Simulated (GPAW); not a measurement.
# Cr2GeC (P6_3/mmc) in GPAW: band structure with LDA

Aim: the band structure of Cr2GeC with LDA.

All numbers are computed with GPAW 26.7.0; they aren't measurements. Logs are shortened: lines on timing, memory, paths and dates and some standing lists are left out, and cuts for length are marked. The log counts tension as positive stress, the text compression.

### Step 1. Starting point

Symmetry: P6_3/mmc, No. 194, hexagonal system. Conventional cell: a = 2.982 Å, b = 2.982 Å, c = 12.217 Å, α = 90.00°, β = 90.00°, γ = 120.00°. Around Ge (site symmetry -6m2) lie 6 Cr at 2.62 Å and 6 Ge at 2.98 Å. Cr (site symmetry 3m) has 3 C at 2.03 Å as nearest neighbours. Around C (site symmetry -3m) lie 6 Cr at 2.03 Å.

The cell comes from a database or a generator and needn't be the stable form of this composition.

### Step 2. Band structure, LDA, collinear spin, ferromagnetic start

Contents of run.py:

```python
from ase import Atoms
from ase.dft.bandgap import bandgap
from ase.io import write
from ase.units import GPa
from gpaw import GPAW, PW

atoms = Atoms(['Ge', 'Ge', 'Cr', 'Cr', 'Cr', 'Cr', 'C', 'C'],
              cell=[[2.9820174295, 0.0, 0.0],
                    [-1.4910087147, 2.5825028484, 0.0],
                    [0.0, 0.0, 12.21742986]],
              scaled_positions=[[0.3333333333, 0.6666666667, 0.75],
                                [0.6666666667, 0.3333333333, 0.25],
                                [0.6666666667, 0.3333333333, 0.91122481],
                                [0.3333333333, 0.6666666667, 0.08877519],
                                [0.3333333333, 0.6666666667, 0.41122481],
                                [0.6666666667, 0.3333333333, 0.58877519],
                                [0.0, 0.0, 0.0],
                                [0.0, 0.0, 0.5]],
              pbc=True)
atoms.set_initial_magnetic_moments([0.0, 0.0, 3.0, 3.0, 3.0, 3.0, 0.0, 0.0])

calc = GPAW(mode=PW(800),
            xc='LDA',
            kpts={'size': (7, 7, 2), 'gamma': True},
            occupations={'name': 'fermi-dirac', 'width': 0.05},
            nbands=43,
            convergence={'density': 1e-05, 'energy': 1e-05},
            maxiter=150,
            txt='gpaw.txt')
atoms.calc = calc
energy = atoms.get_potential_energy()
forces = atoms.get_forces()
stress = atoms.get_stress()
calc.write('gs.gpw')
write('result.traj', atoms)
print(f'Energy: {energy:.6f} eV')
print('Forces (eV/A):')
print(forces.round(4))
print('Stress (GPa):', (stress / GPa).round(3))
print('Moments:', calc.get_magnetic_moments().round(3))
print('Fermi level:', round(calc.get_fermi_level(), 4), 'eV')
print(f'Gap: {bandgap(calc)[0]:.4f} eV, direct: {bandgap(calc, direct=True)[0]:.4f} eV')

path = atoms.cell.bandpath('GMKGALHA,LM,KH', npoints=80, eps=1e-4)
bs_calc = calc.fixed_density(kpts=path, symmetry='off', nbands=64,
                             convergence={'bands': 'CBM+6.0', 'eigenstates': 1e-6}, txt='bands.txt')
bs = bs_calc.band_structure()
bs.write('bs.json')
print(f'Gap on the path: {bandgap(bs_calc)[0]:.4f} eV')
```

Potentials or basis: the program's PAW data sets (release 1.2.1) made for this functional, pw.

The run is started by

```console
OMP_NUM_THREADS=1 python run.py
```

gpaw.txt:

```text
__  _  _
 | _ |_)|_||  |
 |__||  | ||/\| - 26.7.0

Input parameters:
  mode=PW(ecut=800.0),
  convergence={'density': 1e-05, 'energy': 1e-05},
  kpts=MonkhorstPack(size=(7, 7, 2), gamma=True),
  maxiter=150,
  nbands=43,
  occupations=Occupations(name='fermi-dirac', width=0.05),
  xc=XC(name='LDA')

Diagonalizing LCAO Hamiltonian
Converting LCAO to pw mode

           Cr
        Ge

           Cr

       C
        Cr

           Ge

        Cr

       C

Atoms  # Å, Bohr magnetons
|   | symbol |         x |        y |         z |    initial magnetic moments |
|---|--------|-----------|----------|-----------|-----------------------------|
| 0 |     Ge | -0.000000 | 1.721669 |  9.163072 | ( 0.0000,  0.0000,  0.0000) |
| 1 |     Ge |  1.491009 | 0.860834 |  3.054357 | ( 0.0000,  0.0000,  0.0000) |
| 2 |     Cr |  1.491009 | 0.860834 | 11.132825 | ( 0.0000,  0.0000,  3.0000) |
| 3 |     Cr | -0.000000 | 1.721669 |  1.084605 | ( 0.0000,  0.0000,  3.0000) |
| 4 |     Cr | -0.000000 | 1.721669 |  5.024110 | ( 0.0000,  0.0000,  3.0000) |
| 5 |     Cr |  1.491009 | 0.860834 |  7.193320 | ( 0.0000,  0.0000,  3.0000) |
| 6 |      C |  0.000000 | 0.000000 |  0.000000 | ( 0.0000,  0.0000,  0.0000) |
| 7 |      C |  0.000000 | 0.000000 |  6.108715 | ( 0.0000,  0.0000,  0.0000) |

Unit cell  # Å
| periodic |         x |        y |         z |   lengths |     angles |
|----------|-----------|----------|-----------|-----------|------------|
|      yes |  2.982017 | 0.000000 |  0.000000 |  2.982017 |  90.000000 |
|      yes | -1.491009 | 2.582503 |  0.000000 |  2.982017 |  90.000000 |
|      yes |  0.000000 | 0.000000 | 12.217430 | 12.217430 | 120.000000 |

Number of symmetries: 12
Symmetry operations  # r_c * U_cc + t_c -> r_c
|    | kind |            matrix            |
|----|------|------------------------------|
|  0 |  σ   |  1, 1, 0,  0,-1, 0,  0, 0, 1 |
|  1 |  S6  |  1, 1, 0, -1, 0, 0,  0, 0,-1 |
|  2 |  E   |  1, 0, 0,  0, 1, 0,  0, 0, 1 |
|  3 |  C2  |  1, 0, 0, -1,-1, 0,  0, 0,-1 |
|  4 |  C2  |  0, 1, 0,  1, 0, 0,  0, 0,-1 |
|  5 |  C3  |  0, 1, 0, -1,-1, 0,  0, 0, 1 |
|  6 |  S6  |  0,-1, 0,  1, 1, 0,  0, 0,-1 |
|  7 |  σ   |  0,-1, 0, -1, 0, 0,  0, 0, 1 |
|  8 |  σ   | -1, 0, 0,  1, 1, 0,  0, 0, 1 |
|  9 |  i   | -1, 0, 0,  0,-1, 0,  0, 0,-1 |
| 10 |  C3  | -1,-1, 0,  1, 0, 0,  0, 0, 1 |
| 11 |  C2  | -1,-1, 0,  0, 1, 0,  0, 0,-1 |

BZ-sampling:
  Number of BZ points: 98
  Number of IBZ points: 16

  Monkhorst-Pack size: [7, 7, 2]
  Monkhorst-Pack shift: [0.0, 0.0, 0.25]

K-points  # in reciprocal-cell coordinates
|     |                                coordinates |     weight |
|-----|--------------------------------------------|------------|
|   0 | (  0.00000000,   0.00000000,   0.00000000) | 0.01020408 |
|   1 | (  0.00000000,   0.00000000,   0.50000000) | 0.01020408 |
|   2 | (  0.14285714,   0.00000000,   0.00000000) | 0.06122449 |
|   3 | (  0.14285714,   0.00000000,   0.50000000) | 0.06122449 |
|   4 | (  0.28571429,  -0.14285714,   0.00000000) | 0.06122449 |
|   5 | (  0.28571429,  -0.14285714,   0.50000000) | 0.06122449 |
|   6 | (  0.28571429,   0.00000000,   0.00000000) | 0.06122449 |
|   7 | (  0.28571429,   0.00000000,   0.50000000) | 0.06122449 |
|   8 | (  0.42857143,  -0.14285714,   0.00000000) | 0.12244898 |
|   9 | (  0.42857143,  -0.14285714,   0.50000000) | 0.12244898 |
| ... |                                            |            |
|  15 | (  0.42857143,   0.42857143,   0.50000000) | 0.06122449 |

Plane wave coefficients: 4863
Cutoff: 800.0 eV

Spin-components: 2 (collinear spins)
Bands:           43
Projectors:      44
Spin-degeneracy: 1
Datatype:        complex128

Parallelization:
  kpt:    1
  domain: 1
  band:   1

Density:
  Valence electrons: 40.0
  Components: 2
  Grid points: [20 20 80]
  Charge: 0.0  # |e|

Potential:
  Grid points: [20 20 80]

species:
  Ge:
    name:    Germanium
    Z:       32.0
    valence: 4
    core:    28
    charge:  0.0  # [|e|]
    compensation charges:
      type: gauss
      rc: 0.32  # [Å]
      lmax: 2
    cutoffs:
      filter: 1.77  # [Å]
      core: 3.42  # [Å]
    projectors
    | kind |    occ | energy [eV] | rcut [Å] |
    |------|--------|-------------|----------|
    |   4s |  2.000 |     -11.940 |    1.005 |
    |   4p |  2.000 |      -4.047 |    1.005 |
    |    s |        |      15.272 |    1.005 |
    |    p |        |      23.164 |    1.005 |
    |    d |        |       0.000 |    1.005 |

    Using partial waves for Ge as LCAO basis

  Cr:
    name:    Chromium
    Z:       24.0
    valence: 6
    core:    18
    charge:  0.0  # [|e|]
    compensation charges:
      type: gauss
      rc: 0.35  # [Å]
      lmax: 2
    cutoffs:
      filter: 2.14  # [Å]
      core: 3.04  # [Å]
    projectors
    | kind |    occ | energy [eV] | rcut [Å] |
    |------|--------|-------------|----------|
    |   4s |  1.000 |      -4.191 |    1.164 |
    |   4p |  0.000 |      -1.079 |    1.217 |
    |   3d |  5.000 |      -3.128 |    1.111 |
    |    s |        |      23.021 |    1.164 |
    |    p |        |      26.132 |    1.217 |
    |    d |        |      24.083 |    1.111 |

    Using partial waves for Cr as LCAO basis

  C:
    name:    Carbon
    Z:       6.0
    valence: 4
    core:    2
    charge:  0.0  # [|e|]
    compensation charges:
      type: gauss
      rc: 0.20  # [Å]
      lmax: 2
    cutoffs:
      filter: 1.14  # [Å]
      core: 1.14  # [Å]
    projectors
    | kind |    occ | energy [eV] | rcut [Å] |
    |------|--------|-------------|----------|
    |   2s |  2.000 |     -13.639 |    0.635 |
    |   2p |  2.000 |      -5.414 |    0.635 |
    |    s |        |      13.573 |    0.635 |
    |    p |        |      21.797 |    0.635 |
    |    d |        |       0.000 |    0.635 |

    Using partial waves for C as LCAO basis

Reference energy: -230179.973951  # eV

eigensolver:
  PPCG
  Converge bands: occupied
  niter=2

density mixing:
  MSR1-Mixer
  Pratt-step length: 0.05
  Maximum mixing coefficient: 0.75
  Old densities: 10
  SVD Regularization: 0.005
  Good broyden scale: 1.0
  Trust region scale: 1.0
  Backstep threshold: 4.0
  History deletion threshold: 6.0
  Fourier metric: weight=20.0, sigma=0.015

occupation numbers:
  Fermi-Dirac:
    width: 0.0500  # eV

poisson solver:
  ecut: 6400.0  # eV

xc functional:
  name: None

convergence criteria:
- Maximum integral of absolute [dens]ity change: 1e-05 electrons / valence electron
- Maximum [total energy] change in last 3 cyles: 1e-05 eV / valence electron
- Maximum integral of absolute [eigenst]ate change: 4e-08 eV^2 / valence electron
maximum number of iterations: 150

SCF iterations
|iter     | |      energy | eigst |  dens |  magmom |
|---------|-|-------------|-------|-------|---------|
|iter:   1| |  -77.006844 | +0.47 |       | +11.9696|
|iter:   2| |  -74.956640 | -1.17 | -0.64 | +11.7625|
|iter:   3| |  -72.863169 | -0.49 | -0.70 | +10.1091|
|iter:   4| |  -73.313357 | -1.45 | -0.91 |  +9.1474|
|iter:   5| |  -77.270891 | -1.57 | -0.82 |  +8.4574|
|iter:   6| |  -73.993319 | -1.07 | -0.57 |  +6.9978|
|iter:   7| |  -74.664822 | -1.51 | -0.89 |  +3.9105|
|iter:   8| |  -73.408073 | -2.08 | -0.78 |  +5.1516|
|iter:   9| |  -73.440705 | -2.48 | -1.35 |  +4.9718|
|iter:  10| |  -73.373309 | -2.97 | -1.32 |  +4.5415|
|iter:  11| |  -73.389530 | -3.20 | -1.86 |  +3.8364|
|iter:  12| |  -73.403861 | -3.11 | -1.65 |  +3.8287|
|iter:  13| |  -73.583628 | -2.98 | -1.79 |  +3.2202|
|iter:  14| |  -73.408121 | -3.16 | -1.21 |  +3.5974|
|iter:  15| |  -73.440121 | -2.98 | -1.93 |  +2.9110|
|iter:  16| |  -73.426797 | -2.96 | -1.70 |  +2.2663|
|iter:  17| |  -73.429962 | -3.15 | -2.10 |  +1.8785|
|iter:  18| |  -73.432187 | -3.55 | -2.31 |  +2.0082|
|iter:  19| |  -73.432424 | -3.94 | -2.54 |  +1.9868|
|iter:  20| |  -73.432600 | -4.06 | -2.66 |  +1.8931|
|iter:  21| |  -73.434194 | -4.16 | -2.72 |  +1.7736|
|iter:  22| |  -73.432718 | -4.41 | -2.30 |  +1.6779|
|iter:  23| |  -73.432791 | -4.50 | -2.99 |  +1.5585|
|iter:  24| |  -73.432815c| -4.51 | -3.16 |  +1.4367|
|iter:  25| |  -73.432829c| -5.06 | -3.25 |  +1.4003|
|iter:  26| |  -73.432830c| -5.20 | -3.44 |  +1.3742|
|iter:  27| |  -73.432999c| -5.03 | -3.60 |  +1.3341|
|iter:  28| |  -73.432817c| -5.33 | -2.82 |  +1.3583|
|iter:  29| |  -73.433765 | -5.19 | -3.49 |  +1.3326|
|iter:  30| |  -73.433003 | -5.81 | -2.48 |  +1.3320|
|iter:  31| |  -73.432942 | -6.69 | -2.81 |  +1.3319|
|iter:  32| |  -73.432799c| -5.84 | -2.89 |  +1.3199|
|iter:  33| |  -73.432788c| -5.95 | -3.78 |  +1.2990|
|iter:  34| |  -73.432778c| -5.83 | -3.73 |  +1.2774|
|iter:  35| |  -73.432776c| -6.35 | -3.44 |  +1.2870|
|iter:  36| |  -73.432767c| -6.06 | -3.91 |  +1.2726|
|iter:  37| |  -73.432769c| -6.60 | -4.02 |  +1.2774|
|iter:  38| |  -73.432767c| -7.23 | -4.63 |  +1.2737|
|iter:  39| |  -73.432768c| -7.76c| -4.98 |  +1.2746|
|iter:  40| |  -73.432768c| -8.11c| -5.55c|  +1.2748|

Converged in 40 steps
Energy contributions relative to reference atoms: (reference = -230179.973951)

Energy contributions:
  Kinetic:         -40.739721
  Coulomb:          16.750133
  Zero:              0.634836
  External:          0.000000
  Xc:              -50.039506
  Entropy:          -0.077019
  Spinorbit:         0.000000
  ----------------------------
  Free energy:     -73.471278
  Extrapolated:    -73.432768

dipole moment: (-5.924824, -10.262096, -24.273689)  # |e|*Ang

Total magnetic moment: (0.000000, 0.000000, 1.274805)

Local magnetic moments
|        x |        y |         z |
|----------|----------|-----------|
| 0.000000 | 0.000000 | -0.003498 |  # Ge   0
| 0.000000 | 0.000000 | -0.003498 |  # Ge   1
| 0.000000 | 0.000000 |  0.310575 |  # Cr   2
| 0.000000 | 0.000000 |  0.310575 |  # Cr   3
| 0.000000 | 0.000000 |  0.310574 |  # Cr   4
| 0.000000 | 0.000000 |  0.310574 |  # Cr   5
| 0.000000 | 0.000000 | -0.012454 |  # C    6
| 0.000000 | 0.000000 | -0.012455 |  # C    7

Fermi level: 10.020
Eigenvalues  # (at kpt = [0.000, 0.000, 0.000])
| band index |      eig [eV] | occ [0-1] |      eig [eV] | occ [0-1] |
|------------|---------------|-----------|---------------|-----------|
|          0 |        -3.196 |     1.000 |        -3.177 |     1.000 |
|        ... |               |           |               |           |
|         14 |         8.798 |     1.000 |         9.044 |     1.000 |
|         15 |         8.833 |     1.000 |         9.080 |     1.000 |
|         16 |         8.833 |     1.000 |         9.080 |     1.000 |
|         17 |         8.963 |     1.000 |         9.287 |     1.000 |
|         18 |         9.436 |     1.000 |         9.671 |     0.999 |
|         19 |         9.436 |     1.000 |         9.671 |     0.999 |
[... 8 lines left out ...]
|         28 |        14.477 |     0.000 |        14.574 |     0.000 |
|         29 |        14.477 |     0.000 |        14.574 |     0.000 |
|        ... |               |           |               |           |
|         42 |        19.216 |     0.000 |        18.983 |     0.000 |

No gap
No difference between direct/indirect transitions

Forces  # eV/Ang
|        x |        y |        z |
|----------|----------|----------|
| -0.00000 |  0.00000 |  0.00007 |  # Ge   0
|  0.00000 | -0.00000 | -0.00007 |  # Ge   1
|  0.00000 | -0.00000 |  1.44228 |  # Cr   2
|  0.00000 |  0.00000 | -1.44228 |  # Cr   3
|  0.00000 |  0.00000 |  1.44233 |  # Cr   4
|  0.00000 | -0.00000 | -1.44233 |  # Cr   5
| -0.00000 |  0.00000 |  0.00000 |  # C    6
| -0.00000 |  0.00000 |  0.00000 |  # C    7

Stress tensor  # eV/Ang^3
|         x |         y |         z |
|-----------|-----------|-----------|
|  0.143409 | -0.000000 |  0.000000 |
| -0.000000 |  0.143409 | -0.000000 |
|  0.000000 | -0.000000 |  0.157931 |

# Writing to gs.gpw (mode='')
```

Wall time 22 min (1 thread of Intel Xeon at 2.70GHz, shared host); peak memory 1.4 GiB.

Results:

| Quantity | Value |
| --- | --- |
| Free energy | -73.4713 eV |
| Pressure | -23.8 GPa |
| Largest force | 1.442 eV/Å |
| Band gap along the path | none (metal or under the smearing width) |
| Net moment | 1.27 μB per cell |
| Site moments | Ge -0.00; Cr +0.31; C -0.01 μB |

Forces on the atoms (eV/Å):
```
Ge   0.000  0.000  0.000
Ge   0.000  0.000  0.000
Cr   0.000  0.000  1.442
Cr   0.000  0.000 -1.442
Cr   0.000  0.000  1.442
Cr   0.000  0.000 -1.442
C    0.000  0.000  0.000
C    0.000  0.000  0.000
```

Stress tensor (GPa, compression positive):
```
-22.98   0.00   0.00
  0.00 -22.98   0.00
  0.00   0.00 -25.30
```

Levels at the corners of the path, in eV from the Fermi level:
Spin up:
```tsv
point	band 18	band 19	band 20	band 21	band 22	band 23
Γ	-1.06	-0.58	-0.58	-0.43	-0.43	0.23
M	0.02	0.09	0.20	0.26	0.33	0.64
K	-0.69	-0.41	-0.41	0.03	0.03	0.42
Γ	-1.06	-0.58	-0.58	-0.43	-0.43	0.23
A	-1.15	-0.51	-0.51	-0.51	-0.51	0.27
L	-0.22	0.11	0.11	0.31	0.31	0.69
H	-1.26	-0.50	-0.50	0.20	0.20	0.54
A	-1.15	-0.51	-0.51	-0.51	-0.51	0.27
L	-0.22	0.11	0.11	0.31	0.31	0.69
M	0.02	0.09	0.20	0.26	0.33	0.64
K	-0.69	-0.41	-0.41	0.03	0.03	0.42
H	-1.26	-0.50	-0.50	0.20	0.20	0.54
```
Spin down:
| point | band 16 | band 17 | band 18 | band 19 | band 20 | band 21 | band 22 | band 23 | band 24 | band 25 |
| --- | --- | --- | --- | --- | --- | --- | --- | --- | --- | --- |
| Γ | -0.94 | -0.94 | -0.73 | -0.35 | -0.35 | -0.19 | -0.19 | 0.48 | 0.48 | 0.55 |
| M | -2.41 | -0.24 | 0.33 | 0.34 | 0.53 | 0.54 | 0.61 | 0.96 | 0.97 | 1.01 |
| K | -2.81 | -1.57 | -0.49 | -0.18 | -0.18 | 0.35 | 0.35 | 0.63 | 1.05 | 1.05 |
| Γ | -0.94 | -0.94 | -0.73 | -0.35 | -0.35 | -0.19 | -0.19 | 0.48 | 0.48 | 0.55 |
| A | -0.96 | -0.84 | -0.84 | -0.27 | -0.27 | -0.27 | -0.27 | 0.52 | 0.52 | 0.52 |
| L | -2.48 | -0.01 | -0.01 | 0.44 | 0.44 | 0.59 | 0.59 | 0.98 | 0.98 | 1.24 |
| H | -2.79 | -1.06 | -1.06 | -0.25 | -0.25 | 0.54 | 0.54 | 0.79 | 0.79 | 1.19 |
| A | -0.96 | -0.84 | -0.84 | -0.27 | -0.27 | -0.27 | -0.27 | 0.52 | 0.52 | 0.52 |
| L | -2.48 | -0.01 | -0.01 | 0.44 | 0.44 | 0.59 | 0.59 | 0.98 | 0.98 | 1.24 |
| M | -2.41 | -0.24 | 0.33 | 0.34 | 0.53 | 0.54 | 0.61 | 0.96 | 0.97 | 1.01 |
| K | -2.81 | -1.57 | -0.49 | -0.18 | -0.18 | 0.35 | 0.35 | 0.63 | 1.05 | 1.05 |
| H | -2.79 | -1.06 | -1.06 | -0.25 | -0.25 | 0.54 | 0.54 | 0.79 | 0.79 | 1.19 |

Caveat: forces of over 1 eV/Å show positions far from the minimum, so gaps and moduli don't describe the material at rest.
